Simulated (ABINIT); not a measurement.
Runs of ABINIT 10.8.3 (patched build) on CaF2 (Fluorite). It takes space group Fm-3m (No. 225, cubic). The conventional cell has a = 5.462 Å, b = 5.462 Å, c = 5.462 Å, α = 90.00°, β = 90.00°, γ = 90.00°. Ca (site symmetry m-3m) has 8 F at 2.37 Å as nearest neighbours. F (site symmetry -43m) has 4 Ca at 2.37 Å as nearest neighbours. 

```tsv
task	level	potentials or basis	k mesh	cutoff (eV)	fine-grid cutoff	mesh quality	gap on the mesh (eV)	pressure (GPa)
band structure	BP86	JTH PAW PBE v2.0	8 × 8 × 8	626	1224.51 eV	not flagged	7.27	1.3
band structure	AM05	JTH PAW PBE v2.0	8 × 8 × 8	626	1224.51 eV	not flagged	7.34	(c)
single point	LDA	JTH PAW LDA v2.0	5 × 5 × 5	626	1224.51 eV	not flagged	6.97	-6.7
single point	r2SCAN	JTH PAW PBE v2.0	10 × 10 × 10	762	1360.57 eV	not flagged	7.95	-2.0
single point	LDA	JTH PAW LDA v2.0	10 × 10 × 10	626	1224.51 eV	not flagged	6.91	-6.7
single point	LDA	JTH PAW LDA v2.0	6 × 6 × 6	626	1224.51 eV	not flagged	6.91	-6.7
band structure	RPBE	JTH PAW PBE v2.0	8 × 8 × 8	626	1224.51 eV	not flagged	7.63	(a)
band structure	LDA-PZ	JTH PAW LDA v2.0	8 × 8 × 8	626	1224.51 eV	not flagged	(b)	-6.6
single point	LDA	JTH PAW LDA v2.0	3 × 3 × 3	626	1224.51 eV	coarse	7.07	-6.7
band structure	WC	JTH PAW PBE v2.0	8 × 8 × 8	626	1224.51 eV	not flagged	7.20	(d)
band structure	PW91	JTH PAW PBE v2.0	8 × 8 × 8	626	1224.51 eV	not flagged	7.33	1.3
```

Alike in all rows: no spin polarisation; cell as given; smearing fermi-dirac 0.05 eV.

Fill in the values left out.

(a) 6.1; (b) 6.90; (c) -0.7; (d) -2.1.

Caveats: some runs use coarse meshes; the PAW data sets were made with another functional, which shifts forces and pressure a little (some runs); an odd mesh through Γ misses points on the zone boundary, where band edges often lie (some runs).

Runs at the PBE level aren't shown here.

Time and hardware: 11 timed runs behind this (inputs of 3 atoms) took 3.1 s to 2 min of wall time each (median 59 s), on one thread of Arm Neoverse V1 or Arm Neoverse V2. Among them: LDA single point (4 runs), 3.1 to 35 s each; BP86 band structure, 56 s; LDA-PZ band structure, 61 s; AM05 band structure, 66 s; PW91 band structure, 95 s; r2SCAN single point, 2 min. Launch command: `abinit run.abi > log 2>&1`. The times give a sense of scale, and aren't a controlled comparison. The hosts were shared with other jobs, which can slow a run.
